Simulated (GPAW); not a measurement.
A run of GPAW 26.7.0 is set up as follows.

The input run.py:

```python
from ase import Atoms
from ase.dft.bandgap import bandgap
from ase.io import write
from ase.units import GPa
from gpaw import GPAW, PW, setup_paths

setup_paths.insert(0, '.')

atoms = Atoms(['Pd', 'Cu'],
              cell=[[1.3545766024, 0.782065166, 4.2189548006],
                    [-1.3545766024, 0.782065166, 4.2189548006],
                    [0.0, -1.5641303321, 4.2189548006]],
              scaled_positions=[[0.5, 0.5, 0.5],
                                [0.0, 0.0, 0.0]],
              pbc=True)

calc = GPAW(mode=PW(600),
            xc='PBEsol',
            kpts={'size': (8, 8, 8), 'gamma': True},
            occupations={'name': 'fermi-dirac', 'width': 0.05},
            nbands=26,
            convergence={'density': 1e-05, 'energy': 1e-05},
            maxiter=150,
            txt='gpaw.txt')
atoms.calc = calc
energy = atoms.get_potential_energy()
forces = atoms.get_forces()
stress = atoms.get_stress()
calc.write('gs.gpw')
write('result.traj', atoms)
print(f'Energy: {energy:.6f} eV')
print('Forces (eV/A):')
print(forces.round(4))
print('Stress (GPa):', (stress / GPa).round(3))
print('Fermi level:', round(calc.get_fermi_level(), 4), 'eV')
print(f'Gap: {bandgap(calc)[0]:.4f} eV, direct: {bandgap(calc, direct=True)[0]:.4f} eV')

path = atoms.cell.bandpath('GLB1,BZGX,QFP1Z,LP', npoints=60, eps=1e-4)
bs_calc = calc.fixed_density(kpts=path, symmetry='off', nbands=37,
                             convergence={'bands': 'CBM+6.0', 'eigenstates': 1e-6}, txt='bands.txt')
bs = bs_calc.band_structure()
bs.write('bs.json')
print(f'Gap on the path: {bandgap(bs_calc)[0]:.4f} eV')
```

Potentials or basis: PAW data sets generated in the run's folder for this functional, pw.

Command:

```bash
$ gpaw-setup -f PBEsol Cu Pd
$ OMP_NUM_THREADS=1 python run.py
```

Estimate the band gap along the path.

none (metal or under the smearing width).

What does it give for the pressure?

-2.6 GPa.

Levels at the corners of the path, in eV from the Fermi level:
```
point  band 9  band 10  band 11  band 12  band 13  band 14  band 15  band 16
    Γ   -2.42    -2.21    -1.40    -1.40    -0.30    -0.30     0.72     6.63
    L   -2.19    -1.77    -1.56    -1.07     0.23     1.66     3.31     7.46
   B1   -2.26    -1.52    -1.43    -0.89    -0.41     4.14     5.19     5.99
    B   -2.26    -1.52    -1.43    -0.89    -0.41     4.14     5.19     5.99
    Z   -2.35    -2.08    -2.08    -1.56    -1.56    -0.93    -0.93    13.76
    Γ   -2.42    -2.21    -1.40    -1.40    -0.30    -0.30     0.72     6.63
    X   -2.24    -1.55    -1.34    -0.94    -0.47     4.21     5.01     6.06
    Q   -2.24    -1.55    -1.34    -0.94    -0.47     4.21     5.01     6.06
    F   -1.08    -0.77    -0.34    -0.10     0.05     0.26     2.75     5.55
   P1   -1.47    -1.09    -0.72    -0.56     0.20     1.44     1.93     5.66
    Z   -2.35    -2.08    -2.08    -1.56    -1.56    -0.93    -0.93    13.76
    L   -2.19    -1.77    -1.56    -1.07     0.23     1.66     3.31     7.46
    P   -1.47    -1.09    -0.72    -0.56     0.20     1.44     1.93     5.66
```

Caveat: with these Cu and Au data sets, volumes or pressures lay over 1.5 % or 2 GPa off other programs in two to four cells of ten; the program warned that so skewed a cell can give wrong results.

The PBEsol band structure behind this (2 atoms in its input) took 51 s of wall time on one thread of AMD EPYC 9R45 (Zen 5). The host was shared with other jobs.
